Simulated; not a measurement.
# NbB2 (P6/mmm): how the settings move a single-point run, part 2 of 2

How sensitive is a single-point run of NbB2 (P6/mmm) to its settings? A reference run comes first, then five runs with altered input.

unnamed code; reference level DFT r2SCAN, scalar-relativistic, plane waves, PAW. Earlier steps stand in the parts before.

## (6) Variant: pseudopotentials.kind paw, pseudopotentials.source jth

input.yaml

```yaml
crystal:
  lattice:
    - [3.101229976219, 0.0, 0.0]
    - [-1.55061498811, 2.685743942384, 0.0]
    - [0.0, 0.0, 3.3250663333]
  atoms:
    - { symbol: Nb, position: [0.0, 0.0, 0.0] }
    - { symbol: B, position: [0.3333333333333, 0.6666666666667, 0.5] }
    - { symbol: B, position: [0.6666666666667, 0.3333333333333, 0.5] }
basis:
  ecutwfc: 500
  ecutrho_ratio: 4
kpoints:
  mp_grid: { grid: [12, 12, 10] }
hamiltonian:
  xc: r2scan
  pseudopotentials: { kind: paw, source: jth }
scf:
  occupations: { method: gaussian, width: 0.05 }
output:
  forces: true
  stress: true
```

Started as:

```console
dft run input.yaml --threads 4 --pin off --max-ram 7168MiB --backend cpu --events-out ev --progress --plain --runs-dir out
```

The log of the run:

```text
Warning: basis.ecutwfc = 500 eV is below the records' recommended 1170 eV, and the density's cutoff is lower with it unless basis.ecutrho_ratio is high enough to keep the records' density cutoff: compare with a run at a higher cutoff
Warning: basis.ecutrho_ratio = 4 (ecutrho = 2000 eV) is below the records' recommended 4680 eV
Warning: <dir> the checks of this Nb dataset prove no rule for summing its radial tables, as where they were carried onto another mesh than they were made on, and Gregory's rule is taken, under which a leading mesh point left out moves its sums only by what lay on the interval it spanned. That does not make them correct, and they differ from Quantum ESPRESSO's on this file; a re-export a fraction of a mesh step off can move them. hamiltonian.pseudopotentials.radial_quadrature: simpson_from_first_knot sums it by `pw.x`'s rule; on a PAW file no value gives `pw.x`'s numbers. What more to know: hamiltonian.pseudopotentials.radial_quadrature, in the input reference
Warning: <dir> the checks of this B dataset prove no rule for summing its radial tables, as where they were carried onto another mesh than they were made on, and Gregory's rule is taken, under which a leading mesh point left out moves its sums only by what lay on the interval it spanned. That does not make them correct, and they differ from Quantum ESPRESSO's on this file; a re-export a fraction of a mesh step off can move them. hamiltonian.pseudopotentials.radial_quadrature: simpson_from_first_knot sums it by `pw.x`'s rule; on a PAW file no value gives `pw.x`'s numbers. What more to know: hamiltonian.pseudopotentials.radial_quadrature, in the input reference
Warning: RAYON_NUM_THREADS=4 ignored (pool sized by the plan → 4); use --threads N
Engine: dft, aarch64-unknown-linux-gnu
Pseudopotentials: kind: paw
Pseudopotential: Nb, paw, valence charge 13, recommended cutoff 1170 eV (normal), Nb.paw
Pseudopotential: B, paw, valence charge 3, recommended cutoff 630 eV (normal), B.paw
Functional definition: r2SCAN
  parameter k0 = 0.174
  parameter k1 = 0.065
  parameter a1 = 4.9479
  exchange = r2scan_x(k0 = k0, k1 = k1, a1 = a1)
  correlation = r2scan_c
Crystal: 3 atoms, lattice volume = 27.695 Å³
Basis set: ecut = 500 eV, 721 PW (Γ), exchange–correlation on 96×96×100 points (64 copies of the dense FFT grid, shifted against one another)
Bands: 14, of which v1, the nominal top of the filled ones, is band 10 counted from 1 (9 counted from 0)
Symmetry: 24 space group operations
Space group: P6/mmm (ITA 191), of the structure as read, at distance tolerance 3.0e-5 Å
k-points: 114 of 1440
Non-local potential: Nb, projectors of the file, l = 0: 2, l = 1: 2, l = 2: 2
Non-local potential: B, projectors of the file, l = 0: 2, l = 1: 2
PAW form: soft (Blöchl's): semilocal exchange-correlation on the pseudo side does not see the compensation charge
PAW frozen core: Nb, regenerated for the run's functional (the file was generated under x = pbe(κ = 0.804, μ = 0.2195149727645171), c = pbe(β = 0.06672455060314922))
PAW frozen core: B, regenerated for the run's functional (the file was generated under x = pbe(κ = 0.804, μ = 0.2195149727645171), c = pbe(β = 0.06672455060314922))
PAW one-centre angular grid: Nb, 590 points (default); XC on 160 Gauss nodes
PAW one-centre angular grid: B, 302 points (default); XC on 160 Gauss nodes
Initial density: superposition of atomic densities (chi_scale 0.1, normalization cell, long waves kept (reshape's long-wave potential 0.00 eV rms))
Initial wavefunctions: pseudopotential atomic-orbital guess
Functional: x = r2scan, c = r2scan; τ floored in thin density (d = 2e-4 eV/Å³)
SCF iter   1: F=—  HF=-4876.791430 eV  |F-HF|=—  |Δ(HF+E_count)|=         —  Δρ=1.35e-1  dr2=9.33e0  dr2_τ=4.60e-1  ethr=3.10e-3  ⟨swp⟩=6.8  Hψ=11238  notcnv=0
preconditioner: auto → none  [metal: Δε(μ)=0.003 eV  Ē_g=11.092 eV  σ=0.050 eV  W_gap=0.03  n_scr=8 (ndim 8)  ℏωp=23.4 eV  f_vac=0.000  D(μ)=1.74/eV (n_scr^D=20)  sad-step TF]
SCF iter   2: F=—  HF=-4875.046611 eV  |F-HF|=—  |Δ(HF+E_count)|=    1.74e0  Δρ=6.09e-2  dr2=1.90e0  dr2_τ=3.96e-2  ethr=3.10e-3  ⟨swp⟩=2.7  Hψ=3819  notcnv=0  defer=56
SCF iter   3: F=—  HF=-4874.628529 eV  |F-HF|=—  |Δ(HF+E_count)|=   4.18e-1  Δρ=2.51e-2  dr2=1.95e-1  dr2_τ=1.04e-2  ethr=3.10e-3  ⟨swp⟩=3.4  Hψ=3814  notcnv=0  defer=57
SCF iter   4: F=—  HF=-4874.628729 eV  |F-HF|=—  |Δ(HF+E_count)|=   2.00e-4  Δρ=4.70e-3  dr2=5.94e-3  dr2_τ=4.11e-4  ethr=1.03e-3  ⟨swp⟩=2.4  Hψ=3148  notcnv=0  defer=61
SCF iter   5: F=—  HF=-4874.628131 eV  |F-HF|=—  |Δ(HF+E_count)|=   5.99e-4  Δρ=2.24e-3  dr2=1.11e-3  dr2_τ=2.37e-5  ethr=3.13e-5  ⟨swp⟩=2.0  Hψ=2288  notcnv=0  defer=61
SCF iter   6: F=—  HF=-4874.628130 eV  |F-HF|=—  |Δ(HF+E_count)|=   9.47e-7  Δρ=4.67e-4  dr2=5.72e-5  dr2_τ=1.06e-6  ethr=5.83e-6  ⟨swp⟩=3.0  Hψ=2588  notcnv=0  defer=61
SCF iter   7: F=—  HF=-4874.628116 eV  |F-HF|=—  |Δ(HF+E_count)|=   1.37e-5  Δρ=4.39e-5  dr2=2.18e-7  dr2_τ=9.11e-8  ethr=3.01e-7  ⟨swp⟩=2.1  Hψ=2469  notcnv=0  defer=61
SCF iter   8: F=-4874.628117 eV  HF=-4874.628117 eV  |F-HF|=1.22e-8  |Δ(HF+E_count)|=   3.02e-7  Δρ=1.43e-5  dr2=3.60e-8  dr2_τ=3.66e-9  ethr=5.26e-10  ⟨swp⟩=5.6  Hψ=6189  notcnv=0
SCF 1 converged in 8 iterations: F = -4874.628117 eV  dr2 = 3.60e-8
SCF converged after 8 iterations
Free energy (F): -4874.628117 eV
Harris-Foulkes:  -4874.628117 eV  (|F-HF|=1.22e-8)
Internal energy: -4874.625827 eV  (E = F + TS)
E sigma→0 (E₀):  -4874.626972 eV
Entropy (-TS):   -0.002290 eV (-0.763 meV/atom)
Fermi energy:    18.404153 eV
--- Per-component energies (eV) ---
  E_band       = -36.965563
  E_kinetic    = 455.035123
  E_local      = -1036.912496  (includes V_loc(G=0)·N_el)
  E_nonlocal   = 516.180208
  E_hartree    = 248.328293
  E_xc         = -235.163871
  E_vxc        = -321.010303  (∫ρ·V_xc dr)
  E_paw        = -3270.548889  (= ΣΔE_a)
  E_vpaw       = -164.535839  (= ΣTr[D̂ρ^β])
  E_aug_tail   = -0.000056  (compensation charges beyond the density's cutoff)
  E_vtau       = 17.625365  (kinetic-family band-sum trace: ∫τ·v_τ [+ j·A + Jᵃ·Aᵃ] dr)
  E_ewald      = -1551.315018
  E_core_change = -0.229121  (= ΣΔE_core)
  E_smearing   = -0.002290  (= −TS)
  E_closure    = 0.000000  (closes the sum)
  Σ components = -4874.628117   (vs F -4874.628117, Δ=0.00e0)
--- Forces (eV/Å), atoms counted from 1 ---
  atom   1  Nb     0.00000000    -0.00000000     0.00000000
  atom   2  B     -0.00000000    -0.00000000     0.00000000
  atom   3  B      0.00000000     0.00000000     0.00000000
  max |Σ_I F_I| component: 1.48e-16 eV/Å
--- Stress (GPa, compression-positive) ---
        0.013604       0.000000       0.000000
        0.000000       0.013604      -0.000000
        0.000000      -0.000000      -0.035176
  P = ⅓ Tr σ = -0.0027 GPa (-0.027 kbar)
```

It took 1.6 s on 4 threads of Arm Neoverse V2, shared host; peak memory 0.37 GiB.

Total energies don't compare across a change of potentials; pressure, gap, moments and forces, where computed, barely move. The cutoff is far under what these potentials recommend, so these values carry a basis error that can be large.

## (7) Changed: ecutwfc 51.4 Ry

input.yaml

```yaml
crystal:
  lattice:
    - [3.101229976219, 0.0, 0.0]
    - [-1.55061498811, 2.685743942384, 0.0]
    - [0.0, 0.0, 3.3250663333]
  atoms:
    - { symbol: Nb, position: [0.0, 0.0, 0.0] }
    - { symbol: B, position: [0.3333333333333, 0.6666666666667, 0.5] }
    - { symbol: B, position: [0.6666666666667, 0.3333333333333, 0.5] }
basis:
  ecutwfc: "51.4 Ry"
  ecutrho_ratio: 4
kpoints:
  mp_grid: { grid: [12, 12, 10] }
hamiltonian:
  xc: r2scan
scf:
  occupations: { method: gaussian, width: 0.05 }
output:
  forces: true
  stress: true
```

Started as:

```console
dft run input.yaml --threads 4 --pin off --max-ram 7168MiB --backend cpu --events-out ev --progress --plain --runs-dir out
```

The log of the run:

```text
Warning: RAYON_NUM_THREADS=4 ignored (pool sized by the plan → 4); use --threads N
[... 10 set-up lines as earlier in the session ...]
Crystal: 3 atoms, lattice volume = 27.695 Å³
Basis set: ecut = 699.3326265218916 eV, 1155 PW (Γ), exchange–correlation on 108×108×120 points (64 copies of the dense FFT grid, shifted against one another)
Bands: 14, of which v1, the nominal top of the filled ones, is band 10 counted from 1 (9 counted from 0)
[... 2 set-up lines as earlier in the session ...]
k-points: 114 of 1440
[... 10 set-up lines as earlier in the session ...]
SCF iter   1: F=—  HF=-4878.968967 eV  |F-HF|=—  |Δ(HF+E_count)|=         —  Δρ=7.71e-3  dr2=7.99e-3  dr2_τ=2.67e-1  ethr=1.77e-3  ⟨swp⟩=6.0  Hψ=9265  notcnv=0
preconditioner: auto → none  [metal: Δε(μ)=0.016 eV  Ē_g=9.924 eV  σ=0.050 eV  W_gap=0.17  n_scr=8 (ndim 8)  ℏωp=23.4 eV  f_vac=0.000  D(μ)=1.78/eV (n_scr^D=20)  sad-step TF]
SCF iter   2: F=—  HF=-4879.008352 eV  |F-HF|=—  |Δ(HF+E_count)|=   3.94e-2  Δρ=5.08e-3  dr2=3.13e-3  dr2_τ=2.00e-4  ethr=4.21e-5  ⟨swp⟩=2.0  Hψ=3625  notcnv=0  defer=62
SCF iter   3: F=—  HF=-4879.008915 eV  |F-HF|=—  |Δ(HF+E_count)|=   5.62e-4  Δρ=2.15e-3  dr2=2.58e-3  dr2_τ=1.73e-4  ethr=1.65e-5  ⟨swp⟩=2.0  Hψ=2461  notcnv=0  defer=62
SCF iter   4: F=—  HF=-4879.008249 eV  |F-HF|=—  |Δ(HF+E_count)|=   6.66e-4  Δρ=5.31e-4  dr2=5.36e-5  dr2_τ=1.16e-5  ethr=1.36e-5  ⟨swp⟩=2.2  Hψ=2174  notcnv=0  defer=62
SCF iter   5: F=—  HF=-4879.008254 eV  |F-HF|=—  |Δ(HF+E_count)|=   5.01e-6  Δρ=1.52e-4  dr2=3.56e-6  dr2_τ=5.43e-7  ethr=2.82e-7  ⟨swp⟩=2.2  Hψ=2325  notcnv=0  defer=62
SCF iter   6: F=—  HF=-4879.008255 eV  |F-HF|=—  |Δ(HF+E_count)|=   1.39e-6  Δρ=3.94e-5  dr2=2.18e-7  dr2_τ=4.59e-8  ethr=1.87e-8  ⟨swp⟩=2.2  Hψ=2251  notcnv=0  defer=62
SCF iter   7: F=-4879.008255 eV  HF=-4879.008255 eV  |F-HF|=7.06e-9  |Δ(HF+E_count)|=   6.72e-8  Δρ=6.94e-6  dr2=6.71e-9  dr2_τ=2.58e-9  ethr=5.26e-10  ⟨swp⟩=4.1  Hψ=5338  notcnv=0
SCF 1 converged in 7 iterations: F = -4879.008255 eV  dr2 = 6.71e-9
SCF converged after 7 iterations
Free energy (F): -4879.008255 eV
Harris-Foulkes:  -4879.008255 eV  (|F-HF|=7.06e-9)
Internal energy: -4879.005957 eV  (E = F + TS)
E sigma→0 (E₀):  -4879.007106 eV
Entropy (-TS):   -0.002298 eV (-0.766 meV/atom)
Fermi energy:    18.611271 eV
--- Per-component energies (eV) ---
  E_band       = -32.782863
  E_kinetic    = 496.081561
  E_local      = -705.011367  (includes V_loc(G=0)·N_el)
  E_nonlocal   = 139.626092
  E_hartree    = 226.939016
  E_xc         = -235.086125
  E_vxc        = -322.874604  (∫ρ·V_xc dr)
  E_paw        = -3250.010802  (= ΣΔE_a)
  E_vpaw       = -113.247496  (= ΣTr[D̂ρ^β])
  E_aug_tail   = 0.000000  (compensation charges beyond the density's cutoff)
  E_vtau       = 18.763524  (kinetic-family band-sum trace: ∫τ·v_τ [+ j·A + Jᵃ·Aᵃ] dr)
  E_ewald      = -1551.315018
  E_core_change = -0.229315  (= ΣΔE_core)
  E_smearing   = -0.002298  (= −TS)
  E_closure    = 0.000000  (closes the sum)
  Σ components = -4879.008255   (vs F -4879.008255, Δ=0.00e0)
--- Forces (eV/Å), atoms counted from 1 ---
  atom   1  Nb    -0.00000000    -0.00000000     0.00000000
  atom   2  B     -0.00000000    -0.00000000     0.00000000
  atom   3  B      0.00000000     0.00000000     0.00000000
  max |Σ_I F_I| component: 3.70e-17 eV/Å
--- Stress (GPa, compression-positive) ---
       -0.065696       0.000000       0.000000
        0.000000      -0.065696      -0.000000
        0.000000      -0.000000       0.090612
  P = ⅓ Tr σ = -0.0136 GPa (-0.136 kbar)
```

Run time: 2.5 s. Hardware: 4 threads of Arm Neoverse V2, shared host; peak memory 0.47 GiB.

Changing the cutoff moves the energy by -1.5 meV/atom. More plane waves (699.333 against 500 eV) lower the energy, so the reference carries about that much basis error.

## (8) All runs together

The summary covers parts 1 to 2.

```
                                                      run     ending   energy change  pressure (GPa)  gap (eV)  force (eV/Å)  cycles   time
                                                reference  converged               0             0.0      0.00          0.00       7  9.2 s
                                             1: xc_grid 1  converged   -0.1 meV/atom             0.0      0.00          0.00       7  1.5 s
                                2: mp_grid.grid [8, 8, 7]  converged   +1.7 meV/atom             0.0      0.00          0.00       6    1 s
     3: symmetry.detect false, ecutwfc 22.0 Ry, xc_grid 1  converged  +45.3 meV/atom             0.3      0.00          0.00       7  9.1 s
4: pseudopotentials.kind paw, pseudopotentials.source jth  converged  not comparable             0.0      0.00          0.00       8  1.6 s
                                       5: ecutwfc 51.4 Ry  converged   -1.5 meV/atom             0.0      0.00          0.00       7  2.5 s
```

Times don't compare one to one where runs were asked for different outputs or read a saved state (see the inputs); cycles may leave out searches for a lower state.

Residual by cycle in the longest SCF loop of each run; runs are numbered as in the table. The quantity is the density residual dr2, in eV.

```
cycle  reference    run 1    run 2    run 3    run 4    run 5
    1    0.00766  0.00785  0.00837  0.00969     9.33  0.00799
    2    0.00308  0.00307   0.0036  0.00384      1.9  0.00313
    3    0.00264  0.00297  0.00174  0.00412    0.195  0.00258
    4     5.8e-5   4.5e-5   3.5e-5   4.5e-5  0.00594   5.4e-5
    5     3.5e-6   4.1e-6   4.2e-6   4.4e-6  0.00111   3.6e-6
    6     1.7e-7   2.5e-7   4.4e-8   2.2e-7   5.7e-5   2.2e-7
    7     4.2e-9   6.1e-9        -   6.8e-9   2.2e-7   6.7e-9
    8          -        -        -        -   3.6e-8        -
```

Of the converged runs whose energies compare with the reference's, «symmetry.detect false, ecutwfc 22.0 Ry, xc_grid 1» moves the energy most (+45.3 meV/atom) and «xc_grid 1» least (-0.1 meV/atom). Runs 3 and 4 ran under the cutoff that the potentials recommend, as the log warns, so basis error is mixed into their values, and swamps them where the cutoff is far short.
